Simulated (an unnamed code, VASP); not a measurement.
## MgSi in VASP and in the unnamed code

```
Si Mg
1.0
     2.90839    0.00000    0.00000
     0.00000    2.90839    0.00000
     0.00000    0.00000    4.10343
Si Mg
1 1
Direct
  0.50000 0.50000 0.50000
  0.00000 0.00000 0.00000
```

The cell comes from a database or a generator and needn't be the stable form of this composition.

Alike in both runs: task single point; functional HSE(alpha, omega); k mesh 5 × 5 × 4; occupations fermi-dirac, width 0.05 eV; no spin polarisation.

|  | VASP | unnamed code |
| --- | --- | --- |
| version | VASP 6.6.1 | unnamed code |
| potentials or method | VASP PAW PBE potentials, release 64 (Si, Mg) | unnamed-code PAW |
| plane-wave cutoff (eV) | 520 | 420 |
| valence electrons in the cell | 6 | 14 |

|  | VASP | unnamed code | unnamed code less VASP |
| --- | --- | --- | --- |
| gap on the k mesh at the Fermi level (eV) | none | none | - |
| pressure (GPa) | -1.9 | -2.1 | -0.22 |
| largest component of the traceless stress (GPa) | 2.72 | 0.96 | -1.759 |

A gap of «none» marks a metal or a gap that the smearing closes. With one functional, cell and mesh, what is left measures potentials, basis and numerics. The two sets of potentials don't hold the same shells in valence.

Caveats: the k mesh is coarse (spacing up to 0.43 Å⁻¹), so the values aren't converged, least of all with exact exchange; the PAW data sets were made with another functional, which shifts forces and pressure a little (VASP); the PAW data sets come from PBE, with cores solved anew for the run's functional, which leaves a small shift of forces and pressure (unnamed code); the thresholds are loose for stress (unnamed code).

Cost of the runs:

- unnamed code: 6.5 s of wall time on 1 NVIDIA H100 GPU, with 2 threads of an AMD EPYC 7R13 (Zen 3).

Each run was timed once on a shared host, so it is rough. A time includes anything else that the run computed. The unnamed code was a development build. These times show the scale of the cost.
